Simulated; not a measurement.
A calculation with the program of SnS (native input, structure typed inline):

The input input.yaml:

```yaml
crystal:
  lattice:
    - [0.0, 2.9, 2.9]
    - [2.9, 0.0, 2.9]
    - [2.9, 2.9, 0.0]
  atoms:
    - { symbol: Sn, position: [0.5, 0.5, 0.5] }
    - { symbol: S, position: [0.0, 0.0, 0.0] }
hamiltonian:
  xc: r2scanh
  pseudopotentials: { kind: paw }
kpoints:
  mp_grid: { grid: [5, 5, 5] }
scf:
  occupations: { method: fixed }
output:
  eigenvalues: true
dielectric:
  method: response
```

Potentials or basis: built-in PAW.

Run with:

```console
$ dft run input.yaml --threads 2 --pin off --max-ram 5120MiB --backend cpu --events-out ev --progress --plain --runs-dir out
```

Measurements of this composition are mostly on another form, of space group No. 62.

Write the same calculation in another form: ASE script, structure from a CIF.

As run:

run.py

```python
import json

import ase.io
import numpy as np
import spglib

import dft as az

atoms = ase.io.read("SnS.cif")
cell, frac, numbers = spglib.find_primitive((atoms.cell[:], atoms.get_scaled_positions(), atoms.numbers), symprec=1e-5)
atoms = ase.Atoms(numbers, cell=cell, scaled_positions=frac, pbc=True)

calculation = (
    az.Crystal.from_ase(atoms)
    .calculation()
    .kpoints(5, 5, 5)
    .functional("r2scanh")
    .pseudopotentials(kind="paw")
    .occupations(method="fixed")
    .dielectric(method="response")
    .band_table(publish=True)
)
outcome = calculation.run(threads=2, events_out="events.jsonl")

report = outcome.report
for line in open("events.jsonl"):
    event = json.loads(line)
    if event["event"] == "scf_iter":
        d = event["data"]
        print(f"SCF {d['iter']:3d}  HF = {d['harris_foulkes_ev']:.6f} eV  dr2 = {d['dr2_ev']:.2e} eV")
    elif event["event"] in ("relax_step", "md_step"):
        d = event["data"]
        print(f"{event['event']} {d['step']:3d}  E = {d['lagrangian_ev']:.6f} eV")
np.set_printoptions(precision=5, suppress=True, linewidth=110)
print("converged:", report["converged"], "after", report["n_iterations"], "iterations")
print(f"free energy {report['free_energy_ev']:.6f} eV, Fermi level {report['fermi_energy_ev']:.4f} eV")
for key in ("band_edges_ev", "magnetization_mub", "site_moments_mub", "site_moments_nc_mub", "forces_ev_ang",
                "stress_gpa"):
    if report.get(key) is not None:
        print(key, np.array(report[key]), sep="\n")
```

File SnS.cif:

```cif
data_SnS
_cell_length_a 5.80000000
_cell_length_b 5.80000000
_cell_length_c 5.80000000
_cell_angle_alpha 90.00000000
_cell_angle_beta 90.00000000
_cell_angle_gamma 90.00000000
_space_group_name_H-M_alt 'Fm-3m'
_space_group_name_Hall '-F 4 2 3'
_space_group_IT_number 225
loop_
_space_group_symop_operation_xyz
'x,y,z'
'-x,-y,-z'
'-y,x,z'
'y,-x,-z'
'-x,-y,z'
'x,y,-z'
'y,-x,z'
'-y,x,-z'
'x,-y,-z'
'-x,y,z'
'-y,-x,-z'
'y,x,z'
'-x,y,-z'
'x,-y,z'
'y,x,-z'
'-y,-x,z'
'z,x,y'
'-z,-x,-y'
'z,-y,x'
'-z,y,-x'
'z,-x,-y'
'-z,x,y'
'z,y,-x'
'-z,-y,x'
'-z,x,-y'
'z,-x,y'
'-z,-y,-x'
'z,y,x'
'-z,-x,y'
'z,x,-y'
'-z,y,x'
'z,-y,-x'
'y,z,x'
'-y,-z,-x'
'x,z,-y'
'-x,-z,y'
'-y,z,-x'
'y,-z,x'
'-x,z,y'
'x,-z,-y'
'-y,-z,x'
'y,z,-x'
'-x,-z,-y'
'x,z,y'
'y,-z,-x'
'-y,z,x'
'x,-z,y'
'-x,z,-y'
'x,y+1/2,z+1/2'
'-x,-y+1/2,-z+1/2'
'-y,x+1/2,z+1/2'
'y,-x+1/2,-z+1/2'
'-x,-y+1/2,z+1/2'
'x,y+1/2,-z+1/2'
'y,-x+1/2,z+1/2'
'-y,x+1/2,-z+1/2'
'x,-y+1/2,-z+1/2'
'-x,y+1/2,z+1/2'
'-y,-x+1/2,-z+1/2'
'y,x+1/2,z+1/2'
'-x,y+1/2,-z+1/2'
[... 41 lines left out ...]
'y+1/2,-x,z+1/2'
'-y+1/2,x,-z+1/2'
'x+1/2,-y,-z+1/2'
'-x+1/2,y,z+1/2'
'-y+1/2,-x,-z+1/2'
'y+1/2,x,z+1/2'
'-x+1/2,y,-z+1/2'
'x+1/2,-y,z+1/2'
'y+1/2,x,-z+1/2'
'-y+1/2,-x,z+1/2'
'z+1/2,x,y+1/2'
'-z+1/2,-x,-y+1/2'
'z+1/2,-y,x+1/2'
'-z+1/2,y,-x+1/2'
'z+1/2,-x,-y+1/2'
'-z+1/2,x,y+1/2'
'z+1/2,y,-x+1/2'
'-z+1/2,-y,x+1/2'
'-z+1/2,x,-y+1/2'
'z+1/2,-x,y+1/2'
'-z+1/2,-y,-x+1/2'
'z+1/2,y,x+1/2'
'-z+1/2,-x,y+1/2'
'z+1/2,x,-y+1/2'
'-z+1/2,y,x+1/2'
'z+1/2,-y,-x+1/2'
'y+1/2,z,x+1/2'
'-y+1/2,-z,-x+1/2'
'x+1/2,z,-y+1/2'
'-x+1/2,-z,y+1/2'
'-y+1/2,z,-x+1/2'
'y+1/2,-z,x+1/2'
'-x+1/2,z,y+1/2'
'x+1/2,-z,-y+1/2'
'-y+1/2,-z,x+1/2'
'y+1/2,z,-x+1/2'
'-x+1/2,-z,-y+1/2'
'x+1/2,z,y+1/2'
'y+1/2,-z,-x+1/2'
'-y+1/2,z,x+1/2'
'x+1/2,-z,y+1/2'
'-x+1/2,z,-y+1/2'
'x+1/2,y+1/2,z'
'-x+1/2,-y+1/2,-z'
'-y+1/2,x+1/2,z'
'y+1/2,-x+1/2,-z'
'-x+1/2,-y+1/2,z'
'x+1/2,y+1/2,-z'
'y+1/2,-x+1/2,z'
'-y+1/2,x+1/2,-z'
'x+1/2,-y+1/2,-z'
'-x+1/2,y+1/2,z'
'-y+1/2,-x+1/2,-z'
'y+1/2,x+1/2,z'
'-x+1/2,y+1/2,-z'
'x+1/2,-y+1/2,z'
'y+1/2,x+1/2,-z'
'-y+1/2,-x+1/2,z'
'z+1/2,x+1/2,y'
'-z+1/2,-x+1/2,-y'
'z+1/2,-y+1/2,x'
'-z+1/2,y+1/2,-x'
'z+1/2,-x+1/2,-y'
'-z+1/2,x+1/2,y'
'z+1/2,y+1/2,-x'
'-z+1/2,-y+1/2,x'
'-z+1/2,x+1/2,-y'
'z+1/2,-x+1/2,y'
'-z+1/2,-y+1/2,-x'
'z+1/2,y+1/2,x'
'-z+1/2,-x+1/2,y'
'z+1/2,x+1/2,-y'
'-z+1/2,y+1/2,x'
'z+1/2,-y+1/2,-x'
'y+1/2,z+1/2,x'
'-y+1/2,-z+1/2,-x'
'x+1/2,z+1/2,-y'
'-x+1/2,-z+1/2,y'
'-y+1/2,z+1/2,-x'
'y+1/2,-z+1/2,x'
'-x+1/2,z+1/2,y'
'x+1/2,-z+1/2,-y'
'-y+1/2,-z+1/2,x'
'y+1/2,z+1/2,-x'
'-x+1/2,-z+1/2,-y'
'x+1/2,z+1/2,y'
'y+1/2,-z+1/2,-x'
'-y+1/2,z+1/2,x'
'x+1/2,-z+1/2,y'
'-x+1/2,z+1/2,-y'
loop_
_atom_site_label
_atom_site_type_symbol
_atom_site_symmetry_multiplicity
_atom_site_Wyckoff_symbol
_atom_site_fract_x
_atom_site_fract_y
_atom_site_fract_z
_atom_site_occupancy
Sn1 Sn 4 b 0.5000000000 0.0000000000 0.0000000000 1
S1 S 4 a 0.0000000000 0.0000000000 0.0000000000 1
```

Potentials or basis: built-in PAW.

Command:

```console
$ python run.py
```

Of two timed runs behind this (inputs of 2 atoms), the shorter took 43 s of wall time and the longer 44 s, on 2 threads of Arm Neoverse V2. The hosts were shared, and the program was a development build.
